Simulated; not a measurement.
C: the effect of functional

The system is C, a slab with vacuum.

```xyz
4
Lattice="2.4230 0.0000 0.0000 -1.2115 2.0984 0.0000 0.0000 0.0000 23.8078" Properties=species:S:1:pos:R:3 pbc="T T T"
C     1.2115    0.6995   13.5818
C     0.0000    1.3989   10.2260
C     0.0000    0.0000   10.2262
C     0.0000    0.0000   13.5816
```

The cell isn't the ideal one: volume scaled by 0.96.

Alike in all runs:

* Program: an electronic-structure code
* Task: single point
* Potentials or basis: all-electron LAPW, scalar-relativistic
* Basis error allowed: 0.002 eV/atom
* k mesh: 12 × 12 × 2
* Occupations: fermi-dirac, width 0.05 eV
* Spin: no spin polarisation

Problem. One run gave: largest force 0.03 eV/Å. Which functional did it use?
A. PBEsol
B. LDA
C. r2SCAN

Solution. A.

| functional | cutoff | largest force (eV/Å) |
| --- | --- | --- |
| LDA | 499 eV (chosen from the basis error) | 0.02 |
| PBEsol | 496 eV (chosen from the basis error) | 0.03 |
| r2SCAN | 495 eV (chosen from the basis error) | 0.02 |

Wall time of the runs with 4 atoms in the input: PBEsol single point, 22 s; LDA single point, 23 s; r2SCAN single point, 27 s. They ran on 2 threads of Intel Xeon Platinum 8375C (Ice Lake). Each time covers all that its run computed. The hosts were shared, and the program was a development build.
